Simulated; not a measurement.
## How much do the gradients of Zn₃S₂O₉ depend on the method?

Cell: an entry of the Crystallography Open Database (COD) whose atoms were relaxed with PBE, the cell held.

```
Zn S O
1.0
     7.36492    0.00000    0.00000
     0.00000    6.69000    0.00000
    -3.59028    0.00000    6.98198
Zn S O
6 4 18
Direct
  0.00000 0.50000 0.00000
  0.00000 0.00000 0.00000
  0.12354 0.75000 0.74358
  0.87646 0.25000 0.25642
  0.38707 0.75000 0.23302
  0.61293 0.25000 0.76698
  0.54464 0.75000 0.70477
  0.45536 0.25000 0.29523
  0.83960 0.75000 0.29195
  0.16040 0.25000 0.70805
  0.11941 0.25000 0.50432
  0.88059 0.75000 0.49568
  0.12368 0.75000 0.99586
  0.87632 0.25000 0.00414
  0.59641 0.25000 0.20849
  0.40359 0.75000 0.79151
  0.57964 0.25000 0.50533
  0.42036 0.75000 0.49467
  0.32019 0.06988 0.22774
  0.67981 0.56988 0.77226
  0.67981 0.93012 0.77226
  0.32019 0.43012 0.22774
  0.06953 0.07033 0.75306
  0.93047 0.57033 0.24694
  0.93047 0.92967 0.24694
  0.06953 0.42967 0.75306
  0.61495 0.75000 0.17257
  0.38505 0.25000 0.82743
```

Sites (sets of like atoms) are named by element and the number of their first atom in this list.

First run. Computed with an electronic-structure code: DFT, PBE, plane waves and PAW, scalar-relativistic, 420 eV cutoff, Γ-centred 4×4×3 k-points, Fermi–Dirac smearing 0.02 eV.

```tsv
site	atom	V_zz (10²¹ V/m²)	η
Zn1	1	-13.47	0.01
Zn3	3	4.52	0.86
Zn5	5	4.25	0.83
S7	7	0.10	0.03
S9	9	0.39	0.80
O11	11	14.33	0.23
O13	13	-1.90	0.02
O15	15	15.24	0.06
O17	17	15.13	0.07
O19	19	14.42	0.28
O23	23	14.17	0.24
O27	27	14.50	0.19
```

Second run. The same atoms and settings, except that the functional is r2SCAN and the cutoff is 500 eV.

Problem. What does the second run give?

Solution. 

| site | atom | V_zz | η | change of V_zz |
| --- | --- | --- | --- | --- |
| Zn1 | 1 | -13.90 | 0.00 | -0.43 |
| Zn3 | 3 | 4.64 | 0.86 | +0.12 |
| Zn5 | 5 | 4.38 | 0.84 | +0.13 |
| S7 | 7 | -0.085 | 0.62 | – |
| S9 | 9 | -0.38 | 0.87 | – |
| O11 | 11 | 14.67 | 0.22 | +0.34 |
| O13 | 13 | -1.66 | 0.14 | +0.24 |
| O15 | 15 | 15.55 | 0.04 | +0.31 |
| O17 | 17 | 15.41 | 0.07 | +0.28 |
| O19 | 19 | 14.80 | 0.26 | +0.38 |
| O23 | 23 | 14.57 | 0.22 | +0.40 |
| O27 | 27 | 14.85 | 0.17 | +0.35 |

The largest change of V_zz along a kept axis is on Zn1, from -13.47 to -13.90. In per cent, |V_zz| changes by +3 on Zn, -12 to +3 on O (all sites that start above 0.5). On S9, S7 the largest principal value lies along another axis in the second run, so the two V_zz can't be compared directly.

For the second run: The largest force is 0.6 eV/Å, so the atoms aren't at the calculated equilibrium and relaxing them would move these values. With these PAW files V_zz is typically within 2 to 3 % of all-electron values, but misses above 10 % occur on Zn.

Time and hardware: of two timed runs behind this (inputs of 28 atoms), the shorter took 2.2 min of wall time and the longer 16 min, on one thread of Intel Xeon Platinum 8488C (Sapphire Rapids). Launch command: `dft run input.yaml --threads 1 --pin off --max-ram 3072MiB --backend cpu --events-out ev --progress --plain --runs-dir out`. The hosts were shared, and the program was a development build.
